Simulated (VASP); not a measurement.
A run of VASP 6.6.1 is set up as follows.

The input INCAR:

```
SYSTEM = SrAlSi
PREC     = Accurate       ! precision mode
ENCUT    = 600            ! plane-wave cutoff, eV
EDIFF    = 1E-7           ! SCF threshold, eV
ISMEAR   = 1              ! smearing method
SIGMA    = 0.1            ! smearing width, eV
LREAL    = .FALSE.        ! projectors in reciprocal space
LASPH    = .TRUE.         ! aspherical terms in the spheres
NELM     = 80             ! most SCF steps
ALGO     = Normal         ! electronic algorithm
ISIF     = 3              ! what is computed and relaxed
LWAVE    = .FALSE.        ! write WAVECAR
LCHARG   = .FALSE.        ! write CHGCAR
GGA      = PS             ! functional
IBRION   = 2              ! ionic algorithm
NSW      = 90             ! ionic steps
EDIFFG   = -0.005         ! ionic threshold
```

KPOINTS

```
regular mesh
0
G
  12 12 8
  0 0 0
```

File POSCAR:

```
SrAlSi                                  
1.0
    4.2436539246     -0.0000000000      0.0000000000
   -2.1218269623      3.6751121035     -0.0000000000
    0.0000000000     -0.0000000000      4.6497669115
  Sr              Al              Si            
     1     1     1
Direct
     0.0000000000000000    0.0000000000000000    0.0000000000000000
     0.6666666699999979    0.3333333300000021    0.5000000000000000
     0.3333333300000021    0.6666666699999979    0.5000000000000000
```

Potentials or basis: VASP PAW PBE potentials, release 64 (Sr_sv, Al, Si).

The run is started by

```bash
$ cat potpaw_PBE.64/Sr_sv/POTCAR potpaw_PBE.64/Al/POTCAR potpaw_PBE.64/Si/POTCAR > POTCAR
$ mpirun -np 1 vasp_std > vasp.out
```

Problem. Estimate the band gap on the k mesh.

Solution. None (metal or under the smearing width).

Final structure:
```
Sr Al Si
1.0
     4.24365    0.00000    0.00000
    -2.12183    3.67511    0.00000
     0.00000    0.00000    4.64977
Sr Al Si
1 1 1
Cartesian
  0.0000 0.0000 0.0000
  2.1218 1.2250 2.3249
  0.0000 2.4501 2.3249
```

Caveat: the relaxation stopped at its first step, so nothing moved.

The PBEsol cell relaxation behind this (3 atoms in its input) took 52 s on one MPI rank of Intel Xeon Platinum 8488C (Sapphire Rapids). The host was shared, so the time is rough.
